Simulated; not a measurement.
Single points with r2SCAN, PAW, spin-restricted, at the geometries given.

Task: Rank them by the largest positive Bader charge, smallest first.
A.
HfRh3 (500 eV, 9×9×9 mesh on the cell that ran, as a rule the primitive one, fermi-dirac 0.1 eV)
Space group Pm-3m (No. 221). a = 3.885 Å, b = 3.885 Å, c = 3.885 Å, α = 90.00°, β = 90.00°, γ = 90.00°
```csv
atom,site,symmetry,x,y,z
Rh,3c,4/mm.m,0.0000,0.5000,0.5000
Hf,1a,m-3m,0.0000,0.0000,0.0000
```
B.
CuTe (500 eV, 5×6×3 mesh on the cell that ran, as a rule the primitive one, methfessel-paxton 0.0407 eV)
```
Te Cu
1.0
     5.28526    0.00000    0.00000
     0.00000    4.30929    0.00000
     0.00000    0.00000    8.01251
Te Cu
4 4
Direct
  0.25000 0.50000 0.18132
  0.75000 0.50000 0.81868
  0.25000 0.00000 0.75927
  0.75000 0.00000 0.24073
  0.25000 0.00000 0.41838
  0.75000 0.00000 0.58162
  0.00000 0.50000 0.50000
  0.50000 0.50000 0.50000
```
C.
Rb2TiCl6 (500 eV, 5×5×5 mesh on the cell that ran, as a rule the primitive one, cold 0.0169 eV)
```
Ti Rb Cl
1.0
     0.00000    5.01399    5.01399
     5.01399    0.00000    5.01399
     5.01399    5.01399    0.00000
Ti Rb Cl
1 2 6
Direct
  0.00000 0.00000 0.00000
  0.25000 0.25000 0.25000
  0.75000 0.75000 0.75000
  0.76500 0.23500 0.23500
  0.23500 0.76500 0.23500
  0.23500 0.76500 0.76500
  0.76500 0.23500 0.76500
  0.23500 0.23500 0.76500
  0.76500 0.76500 0.23500
```

Result: B (+0.18 e), A (+1.78 e), C (+2.12 e).

Origins: Rb2TiCl6, a database entry at a rescaled volume; CuTe, a known structure type with other elements, at an estimated volume; HfRh3, a database entry at a rescaled volume.

Cost: 3 timed runs behind this (inputs of 4 to 9 atoms) needed 36 s to 2.1 min of wall time each, on one thread (processor not recorded). The program was a development build.
